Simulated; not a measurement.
Runs of the program on YbP. It takes space group Fm-3m (No. 225, cubic). Conventional cell: a = 5.551 Å, b = 5.551 Å, c = 5.551 Å, α = 90.00°, β = 90.00°, γ = 90.00°. Yb (site symmetry m-3m) has 6 P at 2.78 Å as nearest neighbours. Around P (site symmetry m-3m) lie 6 Yb at 2.78 Å.

| task | level | cell | k mesh | q mesh | points for each segment of the path | atoms under strain | mesh quality | gap on the mesh (eV) | pressure (GPa) | moment (μB) | relaxed volume (Å³/atom) |
| --- | --- | --- | --- | --- | --- | --- | --- | --- | --- | --- | --- |
| relaxation of cell and atoms | PBEsol+D3(BJ) | relaxed | 8 × 8 × 8 | - | - | - | not flagged | - | 0.0 | 0.00 | 20.03 |
| relaxation of cell and atoms | B3LYP | relaxed | 4 × 4 × 4 | - | - | - | coarse | none | 0.0 | (a) | (b) |
| phonons | PBEsol | as given | 6 × 6 × 6 | 2 × 2 × 2 | 8 | - | not flagged | none | - | 0.00 | - |
| relaxation of cell and atoms | BLYP | relaxed | 8 × 8 × 8 | - | - | - | not flagged | none | 0.0 | 0.00 | 23.55 |
| band structure | LDA | as given | 8 × 8 × 8 | - | 14 | - | not flagged | none | -3.9 | 0.00 | - |
| elastic constants | PBEsol | as given | 6 × 6 × 6 | - | - | relaxed | not flagged | none | -1.4 | 0.00 | - |

Alike in all rows: potentials or basis built-in PAW; spin collinear, ferromagnetic start; cutoff (eV) 420; smearing fermi-dirac 0.05 eV.

Question: Fill in the values left out.

Answer: (a) 0.16; (b) 24.00.

Caveats: some runs use coarse meshes; spin-orbit coupling is left out, which moves the levels of the heavy elements; the PAW data sets come from PBE, with cores solved anew for the run's functional, which leaves a small shift of forces and pressure; without U or exact exchange the f levels are misplaced, which can close gaps and shift moments and volumes (some runs); the plane-wave basis is chosen anew once the cell has moved, so the energies of steps on either side of that aren't comparable (some runs); the starting moments weren't kept (some runs); the magnetic or orbital state may not be the lowest (some runs); the volume moved by +12 % from the deposited cell, more than functionals usually miss (some runs).

A k mesh can miss the band edges, and the runs leave out spin-orbit coupling on Yb.

A gap of «none» marks a metal or a gap under the smearing width.

Runs at the PBE level aren't shown here.

Wall time of the runs: LDA band structure (2 atoms), 6.2 s; PBEsol+D3(BJ) cell relaxation (2 atoms), 14 s; PBEsol elastic-constant run (2 atoms), 15 s; BLYP cell relaxation (2 atoms), 21 s; PBEsol phonon run, 70 s; B3LYP cell relaxation (2 atoms), 2.4 min. They ran on 2 threads of various AMD EPYC and Arm Neoverse processors. Launch command: `dft run input.yaml --threads 2 --pin off --max-ram 5632MiB --backend cpu --events-out ev --progress --plain --runs-dir out`. Each time covers all that its run computed. The hosts were shared, and the program was a development build.
